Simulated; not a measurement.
# SnSb: stiffness from strained cells, part 2 of 3

How stiff is the crystal, and how unevenly? Runs: reference run (LAPW); ions clamped (LAPW); at 20 GPa (LAPW). Companion runs by PAW are cited.

DFT PBEsol. Earlier steps stand in the parts before.

## (3) Ions clamped, LAPW

input.yaml

```yaml
crystal:
  lattice:
    - [0.0, 3.04374813762, 3.04374813762]
    - [3.04374813762, 0.0, 3.04374813762]
    - [3.04374813762, 3.04374813762, 0.0]
  atoms:
    - { symbol: Sn, position: [0.0, 0.0, 0.0] }
    - { symbol: Sb, position: [0.5, 0.5, 0.5] }
kpoints:
  mp_grid: { grid: [12, 12, 12] }
scf:
  occupations: { method: fermi_dirac, width: 0.05 }
hamiltonian:
  xc: pbesol
  pseudopotentials: { kind: all_electron, lapw: { basis_error: 0.001 } }
elastic:
  mode: clamped_ion
  stencil: two_point
  amplitude: 0.008
```

Run with:

```bash
$ dft run input.yaml --threads 1 --pin off --max-ram 2048MiB --backend cpu --events-out ev --progress --plain --runs-dir out
```

The log of the run:

```text
LAPW: plane waves up to 7.652 Å⁻¹, error target 1.0e-3 eV per atom; small_component_spin mean_spin; Sn in spheres of 1.481 Å, 22 of its electrons in bands, Dirac shells []; Sb in spheres of 1.471 Å, 23 of its electrons in bands, Dirac shells [] (how accurate: hamiltonian.pseudopotentials.lapw.basis_error, Limitations)
Engine: dft
Pseudopotentials: kind: all_electron
Pseudopotential: Sn, LAPW, valence charge 22, lapw/all_electron/scalar/gaussian/Sn, Koelling and Harmon's equation, gaussian nucleus
Pseudopotential: Sb, LAPW, valence charge 23, lapw/all_electron/scalar/gaussian/Sb, Koelling and Harmon's equation, gaussian nucleus
Functional definition: PBEsol
  exchange = pbesol_x
  correlation = pbesol_c
Crystal: 2 atoms, lattice volume = 56.397 Å³
Basis set: ecut = 223.0947555026805 eV, 411 PW (Γ), exchange–correlation at level 2
Bands: 27, of which v1, the nominal top of the filled ones, is band 23 counted from 1 (22 counted from 0)
Symmetry: 48 space group operations
Space group: Fm-3m (ITA 225), of the structure as read, at distance tolerance 3.8e-5 Å
k-points: 72 of 1728
Non-local potential: Sn, projectors of the file, none
Non-local potential: Sb, projectors of the file, none
Initial density: superposition of atomic densities (chi_scale 0.1, normalization cell, long waves kept (reshape's long-wave potential 0.00 eV rms))
Initial wavefunctions: plane waves of lowest kinetic energy (no species holds an atomic orbital)
Functional: x = pbesol(κ = 0.804, μ = 0.12345679012345678), c = pbesol(β = 0.046)
iter 1 solved again at ethr=1.66e-4 eV; its pass at ethr=1.00e-1 eV (dr2=7.49e-2 eV) is discarded
SCF iter   1: F=—  HF=-344306.915010 eV  |F-HF|=—  |Δ(HF+E_count)|=         —  Δρ=1.11e-2  dr2=7.58e-2  ethr=1.66e-4  ⟨swp⟩=3.0  Hψ=12946  notcnv=0
preconditioner: auto → Kerker (q_TF=auto, 2.628 Å⁻¹)  [metal: Δε(μ)=0.033 eV  Ē_g=17.424 eV  σ=0.050 eV  W_gap=0.17  n_scr=14 (ndim 8)  ℏωp=21.6 eV  f_vac=0.004  D(μ)=0.87/eV (n_scr^D=0)]
SCF iter   2: F=—  HF=-344306.891195 eV  |F-HF|=—  |Δ(HF+E_count)|=   2.38e-2  Δρ=7.21e-3  dr2=3.40e-2  ethr=1.66e-4  ⟨swp⟩=2.0  Hψ=5871  notcnv=0
SCF iter   3: F=—  HF=-344306.888978 eV  |F-HF|=—  |Δ(HF+E_count)|=   2.22e-3  Δρ=3.53e-3  dr2=9.78e-3  ethr=7.55e-5  ⟨swp⟩=2.0  Hψ=5663  notcnv=0
SCF iter   4: F=—  HF=-344306.888398 eV  |F-HF|=—  |Δ(HF+E_count)|=   5.80e-4  Δρ=1.23e-3  dr2=1.49e-3  ethr=2.17e-5  ⟨swp⟩=2.0  Hψ=5658  notcnv=0
iter 5 solved again at ethr=3.13e-7 eV; its pass at ethr=3.30e-6 eV (dr2=1.41e-4 eV) is discarded
SCF iter   5: F=—  HF=-344306.888298 eV  |F-HF|=—  |Δ(HF+E_count)|=   9.96e-5  Δρ=3.80e-4  dr2=1.41e-4  ethr=3.13e-7  ⟨swp⟩=2.0  Hψ=9667  notcnv=0
SCF iter   6: F=—  HF=-344306.888258 eV  |F-HF|=—  |Δ(HF+E_count)|=   4.05e-5  Δρ=2.43e-4  dr2=4.11e-5  ethr=3.13e-7  ⟨swp⟩=2.0  Hψ=5654  notcnv=0
SCF iter   7: F=—  HF=-344306.888273 eV  |F-HF|=—  |Δ(HF+E_count)|=   1.48e-5  Δρ=7.60e-5  dr2=4.84e-6  ethr=9.13e-8  ⟨swp⟩=2.8  Hψ=5748  notcnv=0
SCF iter   8: F=—  HF=-344306.888274 eV  |F-HF|=—  |Δ(HF+E_count)|=   1.21e-6  Δρ=2.05e-5  dr2=4.34e-7  ethr=1.07e-8  ⟨swp⟩=2.8  Hψ=5774  notcnv=0
SCF iter   9: F=—  HF=-344306.888274 eV  |F-HF|=—  |Δ(HF+E_count)|=   9.51e-8  Δρ=6.31e-6  dr2=3.39e-8  ethr=9.65e-10  ⟨swp⟩=2.0  Hψ=5654  notcnv=0
SCF iter  10: F=—  HF=-344306.888274 eV  |F-HF|=—  |Δ(HF+E_count)|=  6.98e-10  Δρ=1.55e-6  dr2=1.79e-9  ethr=7.52e-11  ⟨swp⟩=2.0  Hψ=5654  notcnv=0
SCF iter  11: F=—  HF=-344306.888274 eV  |F-HF|=—  |Δ(HF+E_count)|=  1.16e-10  Δρ=3.51e-7  dr2=8.71e-11  ethr=3.97e-12  ⟨swp⟩=2.8  Hψ=5760  notcnv=0
SCF iter  12: F=—  HF=-344306.888274 eV  |F-HF|=—  |Δ(HF+E_count)|=  3.49e-10  Δρ=1.18e-7  dr2=9.03e-12  ethr=2.38e-12 (applied; sched 1.00e-12)  ⟨swp⟩=2.0  Hψ=5654  notcnv=0
SCF iter  13: F=—  HF=-344306.888274 eV  |F-HF|=—  |Δ(HF+E_count)|=  5.82e-11  Δρ=4.45e-8  dr2=1.21e-12  ethr=2.38e-12 (applied; sched 1.00e-12)  ⟨swp⟩=2.0  Hψ=5654  notcnv=0
SCF iter  14: F=—  HF=-344306.888274 eV  |F-HF|=—  |Δ(HF+E_count)|=  5.82e-11  Δρ=1.14e-8  dr2=5.20e-14  ethr=2.38e-12 (applied; sched 1.00e-12)  ⟨swp⟩=2.0  Hψ=5654  notcnv=0
SCF iter  15: F=-344306.888274 eV  HF=-344306.888274 eV  |F-HF|=0.00e0  |Δ(HF+E_count)|=  2.33e-10  Δρ=6.96e-9  dr2=6.91e-15  ethr=2.38e-12 (applied; sched 1.00e-12)  ⟨swp⟩=2.0  Hψ=5654  notcnv=0
SCF 1 converged in 15 iterations: F = -344306.888274 eV  dr2 = 6.91e-15
Crystal: 2 atoms, lattice volume = 55.946 Å³
Basis set: ecut = 224.29258328060072 eV, 411 PW (Γ), exchange–correlation at level 2
Symmetry: 16 space group operations
k-points: 163 of 1728
Initial density: handed on by an earlier stage of this run
Initial wavefunctions: plane waves of lowest kinetic energy (no species holds an atomic orbital; no wavefunctions were taken with the density)
iter 1 solved again at ethr=1.94e-7 eV; its pass at ethr=1.00e-1 eV (dr2=8.74e-5 eV) is discarded
SCF iter   1: F=—  HF=-344306.886833 eV  |F-HF|=—  |Δ(HF+E_count)|=         —  Δρ=3.38e-4  dr2=8.16e-5  ethr=1.94e-7  ⟨swp⟩=5.0  Hψ=37163  notcnv=0
preconditioner: auto → LDOS  [metal: Δε(μ)=0.022 eV  Ē_g=17.716 eV  σ=0.050 eV  W_gap=0.11  n_scr=14 (ndim 8)  ℏωp=21.6 eV  f_vac=0.026  D(μ)=1.04/eV (n_scr^D=8)  β→1.0]
iter 2 solved again at ethr=8.34e-9 eV; its pass at ethr=1.81e-7 eV (dr2=3.75e-6 eV) is discarded
SCF iter   2: F=—  HF=-344306.886809 eV  |F-HF|=—  |Δ(HF+E_count)|=   2.42e-5  Δρ=8.47e-5  dr2=3.75e-6  ethr=8.34e-9  ⟨swp⟩=2.0  Hψ=22328  notcnv=0
SCF iter   3: F=—  HF=-344306.886807 eV  |F-HF|=—  |Δ(HF+E_count)|=   1.42e-6  Δρ=1.27e-5  dr2=1.13e-7  ethr=8.33e-9  ⟨swp⟩=3.0  Hψ=13280  notcnv=0
SCF iter   4: F=—  HF=-344306.886807 eV  |F-HF|=—  |Δ(HF+E_count)|=   4.19e-9  Δρ=1.68e-6  dr2=2.22e-9  ethr=2.52e-10  ⟨swp⟩=2.8  Hψ=12913  notcnv=0
SCF iter   5: F=—  HF=-344306.886807 eV  |F-HF|=—  |Δ(HF+E_count)|=   6.75e-9  Δρ=4.34e-7  dr2=1.46e-10  ethr=4.93e-12  ⟨swp⟩=2.1  Hψ=12800  notcnv=0
SCF iter   6: F=—  HF=-344306.886807 eV  |F-HF|=—  |Δ(HF+E_count)|=  6.40e-10  Δρ=1.52e-7  dr2=1.27e-11  ethr=2.38e-12 (applied; sched 1.00e-12)  ⟨swp⟩=2.0  Hψ=12778  notcnv=0
SCF iter   7: F=—  HF=-344306.886807 eV  |F-HF|=—  |Δ(HF+E_count)|=  5.82e-10  Δρ=2.39e-8  dr2=2.89e-13  ethr=2.38e-12 (applied; sched 1.00e-12)  ⟨swp⟩=2.0  Hψ=12778  notcnv=0
SCF iter   8: F=-344306.886807 eV  HF=-344306.886807 eV  |F-HF|=2.33e-10  |Δ(HF+E_count)|=  1.16e-10  Δρ=4.38e-9  dr2=4.76e-15  ethr=2.38e-12 (applied; sched 1.00e-12)  ⟨swp⟩=2.0  Hψ=12778  notcnv=0
SCF 2 converged in 8 iterations: F = -344306.886807 eV  dr2 = 4.76e-15
Crystal: 2 atoms, lattice volume = 56.848 Å³
Basis set: ecut = 221.91279306805893 eV, 411 PW (Γ), exchange–correlation at level 2
iter 1 solved again at ethr=2.16e-7 eV; its pass at ethr=1.00e-1 eV (dr2=9.73e-5 eV) is discarded
SCF iter   1: F=—  HF=-344306.886777 eV  |F-HF|=—  |Δ(HF+E_count)|=         —  Δρ=3.34e-4  dr2=8.28e-5  ethr=2.16e-7  ⟨swp⟩=4.9  Hψ=37067  notcnv=0
preconditioner: auto → LDOS  [metal: Δε(μ)=0.025 eV  Ē_g=17.639 eV  σ=0.050 eV  W_gap=0.12  n_scr=14 (ndim 8)  ℏωp=21.5 eV  f_vac=0.029  D(μ)=1.10/eV (n_scr^D=8)  β→1.0]
iter 2 solved again at ethr=8.12e-9 eV; its pass at ethr=1.84e-7 eV (dr2=3.66e-6 eV) is discarded
SCF iter   2: F=—  HF=-344306.886752 eV  |F-HF|=—  |Δ(HF+E_count)|=   2.48e-5  Δρ=8.41e-5  dr2=3.65e-6  ethr=8.12e-9  ⟨swp⟩=2.0  Hψ=22378  notcnv=0
SCF iter   3: F=—  HF=-344306.886751 eV  |F-HF|=—  |Δ(HF+E_count)|=   1.33e-6  Δρ=1.25e-5  dr2=1.13e-7  ethr=8.12e-9  ⟨swp⟩=3.0  Hψ=13340  notcnv=0
SCF iter   4: F=—  HF=-344306.886751 eV  |F-HF|=—  |Δ(HF+E_count)|=  6.40e-10  Δρ=1.66e-6  dr2=2.19e-9  ethr=2.52e-10  ⟨swp⟩=2.8  Hψ=12972  notcnv=0
SCF iter   5: F=—  HF=-344306.886751 eV  |F-HF|=—  |Δ(HF+E_count)|=  1.75e-10  Δρ=2.32e-7  dr2=3.84e-11  ethr=4.87e-12  ⟨swp⟩=2.2  Hψ=12881  notcnv=0
SCF iter   6: F=—  HF=-344306.886751 eV  |F-HF|=—  |Δ(HF+E_count)|=  4.66e-10  Δρ=1.86e-7  dr2=8.26e-12  ethr=2.38e-12 (applied; sched 1.00e-12)  ⟨swp⟩=2.0  Hψ=12839  notcnv=0
SCF iter   7: F=—  HF=-344306.886751 eV  |F-HF|=—  |Δ(HF+E_count)|=  5.82e-10  Δρ=2.69e-8  dr2=1.39e-13  ethr=2.38e-12 (applied; sched 1.00e-12)  ⟨swp⟩=2.0  Hψ=12839  notcnv=0
SCF iter   8: F=-344306.886751 eV  HF=-344306.886751 eV  |F-HF|=1.75e-10  |Δ(HF+E_count)|=  2.33e-10  Δρ=2.58e-9  dr2=1.25e-15  ethr=2.38e-12 (applied; sched 1.00e-12)  ⟨swp⟩=2.0  Hψ=12839  notcnv=0
SCF 3 converged in 8 iterations: F = -344306.886751 eV  dr2 = 1.25e-15
Crystal: 2 atoms, lattice volume = 56.396 Å³
Basis set: ecut = 223.097135211802 eV, 411 PW (Γ), exchange–correlation at level 2
Symmetry: 8 space group operations
k-points: 280 of 1728
iter 1 solved again at ethr=4.24e-8 eV; its pass at ethr=1.00e-1 eV (dr2=1.91e-5 eV) is discarded
SCF iter   1: F=—  HF=-344306.888158 eV  |F-HF|=—  |Δ(HF+E_count)|=         —  Δρ=9.89e-5  dr2=5.51e-6  ethr=4.24e-8  ⟨swp⟩=5.6  Hψ=65890  notcnv=0
preconditioner: auto → LDOS  [metal: Δε(μ)=0.014 eV  Ē_g=17.676 eV  σ=0.050 eV  W_gap=0.07  n_scr=14 (ndim 8)  ℏωp=21.6 eV  f_vac=0.026  D(μ)=1.09/eV (n_scr^D=8)  β→1.0]
iter 2 solved again at ethr=2.29e-10 eV; its pass at ethr=1.23e-8 eV (dr2=1.03e-7 eV) is discarded
SCF iter   2: F=—  HF=-344306.888158 eV  |F-HF|=—  |Δ(HF+E_count)|=   6.59e-7  Δρ=1.77e-5  dr2=1.03e-7  ethr=2.29e-10  ⟨swp⟩=2.0  Hψ=38315  notcnv=0
SCF iter   3: F=—  HF=-344306.888158 eV  |F-HF|=—  |Δ(HF+E_count)|=   4.69e-8  Δρ=3.00e-6  dr2=8.47e-9  ethr=2.29e-10  ⟨swp⟩=3.0  Hψ=23057  notcnv=0
SCF iter   4: F=—  HF=-344306.888158 eV  |F-HF|=—  |Δ(HF+E_count)|=   2.62e-9  Δρ=1.06e-6  dr2=8.32e-10  ethr=1.88e-11  ⟨swp⟩=3.0  Hψ=22556  notcnv=0
SCF iter   5: F=—  HF=-344306.888158 eV  |F-HF|=—  |Δ(HF+E_count)|=  2.91e-10  Δρ=2.69e-7  dr2=4.20e-11  ethr=2.41e-12 (applied; sched 1.85e-12)  ⟨swp⟩=2.8  Hψ=22311  notcnv=0
SCF iter   6: F=—  HF=-344306.888158 eV  |F-HF|=—  |Δ(HF+E_count)|=  3.49e-10  Δρ=5.25e-8  dr2=1.87e-12  ethr=2.38e-12 (applied; sched 1.00e-12)  ⟨swp⟩=2.0  Hψ=21990  notcnv=0
SCF iter   7: F=-344306.888158 eV  HF=-344306.888158 eV  |F-HF|=1.75e-10  |Δ(HF+E_count)|=  6.40e-10  Δρ=7.50e-9  dr2=2.91e-14  ethr=2.38e-12 (applied; sched 1.00e-12)  ⟨swp⟩=2.0  Hψ=21990  notcnv=0
SCF 4 converged in 7 iterations: F = -344306.888158 eV  dr2 = 2.91e-14
iter 1 solved again at ethr=3.52e-8 eV; its pass at ethr=1.00e-1 eV (dr2=1.58e-5 eV) is discarded
SCF iter   1: F=—  HF=-344306.888158 eV  |F-HF|=—  |Δ(HF+E_count)|=         —  Δρ=9.89e-5  dr2=5.51e-6  ethr=3.52e-8  ⟨swp⟩=5.7  Hψ=66253  notcnv=0
iter 2 solved again at ethr=2.29e-10 eV; its pass at ethr=1.23e-8 eV (dr2=1.03e-7 eV) is discarded
SCF iter   2: F=—  HF=-344306.888158 eV  |F-HF|=—  |Δ(HF+E_count)|=   6.56e-7  Δρ=1.77e-5  dr2=1.03e-7  ethr=2.29e-10  ⟨swp⟩=2.0  Hψ=38320  notcnv=0
SCF iter   3: F=—  HF=-344306.888158 eV  |F-HF|=—  |Δ(HF+E_count)|=   4.68e-8  Δρ=3.00e-6  dr2=8.47e-9  ethr=2.29e-10  ⟨swp⟩=3.0  Hψ=23059  notcnv=0
SCF iter   4: F=—  HF=-344306.888158 eV  |F-HF|=—  |Δ(HF+E_count)|=   1.34e-9  Δρ=1.07e-6  dr2=8.32e-10  ethr=1.88e-11  ⟨swp⟩=3.0  Hψ=22552  notcnv=0
SCF iter   5: F=—  HF=-344306.888158 eV  |F-HF|=—  |Δ(HF+E_count)|=   1.28e-9  Δρ=2.68e-7  dr2=4.20e-11  ethr=2.41e-12 (applied; sched 1.85e-12)  ⟨swp⟩=2.8  Hψ=22303  notcnv=0
SCF iter   6: F=—  HF=-344306.888158 eV  |F-HF|=—  |Δ(HF+E_count)|=    0.00e0  Δρ=5.18e-8  dr2=1.83e-12  ethr=2.38e-12 (applied; sched 1.00e-12)  ⟨swp⟩=2.0  Hψ=21990  notcnv=0
SCF iter   7: F=-344306.888158 eV  HF=-344306.888158 eV  |F-HF|=0.00e0  |Δ(HF+E_count)|=  1.16e-10  Δρ=7.41e-9  dr2=2.84e-14  ethr=2.38e-12 (applied; sched 1.00e-12)  ⟨swp⟩=2.0  Hψ=21990  notcnv=0
SCF 5 converged in 7 iterations: F = -344306.888158 eV  dr2 = 2.84e-14
SCF converged after 15 iterations
Free energy (F): -344306.888274 eV
Harris-Foulkes:  -344306.888274 eV  (|F-HF|=0.00e0)
Internal energy: -344306.879538 eV  (E = F + TS)
E sigma→0 (E₀):  -344306.883906 eV
Entropy (-TS):   -0.008736 eV (-4.368 meV/atom)
Fermi energy:    13.082656 eV
--- Per-component energies (eV) ---
  E_band       = -1594.026924
  E_kinetic    = 362467.342007
  E_xc         = -8988.933681
  E_electrostatic = -697785.287864  (all electrons and nuclei)
  E_smearing   = -0.008736  (= −TS)
  E_closure    = 0.000000  (closes the sum)
  E_atoms      = -344298.062266  (free atoms, spherical and without spin; not in F)
  Σ components = -344306.888274   (vs F -344306.888274, Δ=0.00e0)
  Basis errors (estimates in eV, not in F): energy 3.3e-4 per atom: plane waves 3.3e-4 (1.8e-4 summed), levels above the bands 1.7e-49, relativity 1.4e-8, radial functions 6.7e-6, core shells 7.2e-9; eigenvalues (radial functions only) 5.9e-7; not estimated: angular momenta, meshes, grids; target (lapw.basis_error) 1.0e-3; muffin-tin radii Sn 1.481 Å, Sb 1.471 Å
--- Forces (eV/Å), atoms counted from 1 ---
  atom   1  Sn     0.00000000     0.00000000    -0.00000000
  atom   2  Sb    -0.00000000     0.00000000     0.00000000
  max |Σ_I F_I| component: 1.86e-30 eV/Å
--- Stress (GPa, compression-positive) ---
       -0.019172       0.000000       0.000000
        0.000000      -0.019172       0.000000
        0.000000       0.000000      -0.019172
  P = ⅓ Tr σ = -0.0192 GPa (-0.192 kbar)
--- Band table (eV; the first three rows and the last of 72) ---
  k-point 0: bands = ["-130.7124", "-116.1556", "-83.7382", "-83.7382", "-83.7382", "-71.9888", "-71.9888", "-71.9888", "-15.6623", "-15.6623", "-15.6478", "-15.6478", "-15.6478", "-8.3139", "-8.3139", "-8.3023", "-8.3023", "-8.3023", "1.1747", "10.7705", "12.2643", "12.2643", "12.2643", "17.6844", "17.6844", "17.6844", "18.4811"]
  k-point 1: bands = ["-130.7124", "-116.1556", "-83.7382", "-83.7382", "-83.7382", "-71.9888", "-71.9888", "-71.9888", "-15.6621", "-15.6621", "-15.6477", "-15.6476", "-15.6476", "-8.3148", "-8.3148", "-8.3022", "-8.3018", "-8.3018", "1.2548", "10.0726", "12.2742", "12.2742", "12.7846", "17.2656", "17.2656", "17.3646", "18.3268"]
  k-point 2: bands = ["-130.7124", "-116.1556", "-83.7382", "-83.7382", "-83.7382", "-71.9888", "-71.9888", "-71.9888", "-15.6616", "-15.6616", "-15.6474", "-15.6469", "-15.6469", "-8.3174", "-8.3174", "-8.3020", "-8.3002", "-8.3002", "1.4937", "8.8794", "12.3129", "12.3129", "13.4352", "16.4323", "16.4323", "16.7089", "18.3768"]
  k-point 71: bands = ["-130.7124", "-116.1556", "-83.7382", "-83.7382", "-83.7382", "-71.9889", "-71.9889", "-71.9889", "-15.6626", "-15.6588", "-15.6454", "-15.6454", "-15.6412", "-8.3365", "-8.3193", "-8.2980", "-8.2980", "-8.2863", "4.2173", "6.0120", "8.6893", "8.6893", "14.0937", "14.8419", "18.7104", "18.7104", "21.0767"]
--- Elastic constants: 2 strain directions × 2 members + reference (group order 48) ---
  dense FFT box of the reference and of every strained cell: 24×24×24
  strains applied: 11, 23; error gains: componentwise 1.00 (the most a stress slope's error grows in a printed constant), spectral 1.73 (1 for all six strains in a standard setting)
  C = ∂σ_k/∂η_j (tension-positive GPa; Voigt order 11 22 33 23 13 12):
       133.386     22.564     22.564      0.000      0.000     -0.000
        22.564    133.386     22.564     -0.000     -0.000      0.000
        22.564     22.564    133.386     -0.000     -0.000      0.000
         0.000      0.000      0.000     10.296     -0.000     -0.000
        -0.000      0.000      0.000      0.000     10.296      0.000
        -0.000      0.000     -0.000      0.000     -0.000     10.296
  reference stress σ⁰ (GPa):      0.019      0.019      0.019     -0.000     -0.000     -0.000
  no Pulay correction (none for the plane-wave cutoff is built on LAPW): the batch's stresses and constants are at fixed plane waves
  C* (energy form; C + prestress term) asymmetry max|C*_kj − C*_jk| = 7.105e-15 GPa — a small one proves nothing (zero by symmetry where the batch's group is 432, −43m or m−3m); a large one is finite-difference/SCF noise where every solve meets its electron count
  moduli (Voigt/Reuss/Hill, GPa): K = 59.50/59.50/59.50   G = 28.34/15.27/21.80   E = 58.29   ν = 0.337
  mechanically stable: yes (min eigenvalue of sym C = 10.30 GPa)
  where every solve meets its electron count the energy-path curvature estimates C_jj along a normal strain and C_jj − ¼(σ⁰_aa + σ⁰_bb) along a shear (ab), closely only under elastic.basis: deformed
  strain η (Voigt 11):  stress-route row diagonal C_11 = 133.39 GPa, energy-path curvature d²(F+E_count)/dδ²/Ω₀ = 132.68 GPa
         δ    σ_11 (GPa)             F (eV)   n_scf  n_hpsi   n_pw
    -8.000e-3      -1.0788     -344306.8868074       8  138814    444
     8.000e-3       1.0554     -344306.8867512       8  139167    444
  strain η (Voigt 23):  stress-route row diagonal C_44 = 10.30 GPa, energy-path curvature d²(F+E_count)/dδ²/Ω₀ = 10.24 GPa
         δ    σ_23 (GPa)             F (eV)   n_scf  n_hpsi   n_pw
    -8.000e-3      -0.0824     -344306.8881585       7  219571    444
     8.000e-3       0.0824     -344306.8881585       7  219933    444
```

It took 2.2 min on 1 thread of Intel Xeon 6975P-C (Granite Rapids), shared host; peak memory 1.1 GiB.

C in GPa (Voigt order xx, yy, zz, yz, xz, xy):

```
133.4  22.6  22.6   0.0   0.0   0.0
 22.6 133.4  22.6   0.0   0.0   0.0
 22.6  22.6 133.4   0.0   0.0   0.0
  0.0   0.0   0.0  10.3   0.0   0.0
  0.0   0.0   0.0   0.0  10.3   0.0
  0.0   0.0   0.0   0.0   0.0  10.3
```

(Part 2 of 3 ends here.)
